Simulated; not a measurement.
Relaxed sheet of NiO₂:

```xyz
3
Lattice="2.8112 0.0000 0.0000 -1.4056 2.4345 0.0000 0.0000 0.0000 29.7663" Properties=species:S:1:pos:R:3 pbc="T T F"
O     1.4056    2.4181   13.9376
Ni    0.0000    1.6066   14.8832
O     1.4056    0.7951   15.8288
```

The calculation used DFT PBE+D3(BJ), scalar-relativistic, plane waves, PAW. Cutoff 420 eV; k points 12×12×1 on the computed 3-atom cell (Γ-centred); Gaussian smearing, width 0.02 eV; no spin polarisation. No periodic images along c.

Atoms relax at each strain; stress is positive in compression. Unstrained: gap 1.32 eV, thickness 1.891 Å.

Problem. How does it respond to strain along x (y held) of -2, +2, +5 %?

Solution.
```
strain (%)  ΔE (meV/cell)  σxx (N/m)  σyy (N/m) gap thickness (Å)
        -2           12.7       3.01       0.68  1.34 eV          1.916
        +2           12.2      -2.80      -0.61  1.25 eV          1.867
        +5           72.7      -6.54      -1.39  1.14 eV          1.833
```

Time and hardware: 5 of the runs behind this (inputs of 3 atoms) needed 19 to 27 s of wall time each (median 20 s), on 2 threads of various Arm Neoverse and Intel Xeon processors. The hosts were shared with other jobs. The program was a development build.
